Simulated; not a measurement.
Write the native input for the program that does the following.

* Task: single point
* Functional: PBE
* Potentials or basis: built-in PAW
* Cutoff: 420 eV (not typed: the program's choice for these potentials)
* k mesh: 9 × 9 × 9
* Occupations: gaussian, width 0.017 eV
* Spin: no spin polarisation

The system is AlAs.

```
As Al
1.0
     0.00000    2.64846    2.64846
     2.64846    0.00000    2.64846
     2.64846    2.64846    0.00000
As Al
1 1
Direct
  0.00000 0.00000 0.00000
  0.50000 0.50000 0.50000
```

Measurements of this composition are mostly on another form, of space group No. 216.

These files were run (other wordings do the same):

input.yaml

```yaml
crystal:
  lattice:
    - [0.0, 2.648456, 2.648456]
    - [2.648456, 0.0, 2.648456]
    - [2.648456, 2.648456, 0.0]
  atoms:
    - { symbol: As, position: [0.0, 0.0, 0.0] }
    - { symbol: Al, position: [0.5, 0.5, 0.5] }
hamiltonian:
  xc: pbe
  pseudopotentials: { kind: paw }
kpoints:
  mp_grid: { grid: [9, 9, 9] }
scf:
  occupations: { method: gaussian, width: 0.017 }
output:
  forces: true
  stress: true
  eigenvalues: true
```

Potentials or basis: built-in PAW.

Run with:

```console
$ dft run input.yaml --threads 2 --pin off --max-ram 5632MiB --backend cpu --events-out ev --progress --plain --runs-dir out
```

It gave:

```
Pressure               : 0.0 GPa
Band gap on the k mesh : none (metal or under the smearing width)
```

Wall time 0.69 s on 2 threads of Arm Neoverse V2, on a shared host, peak memory 0.28 GiB.
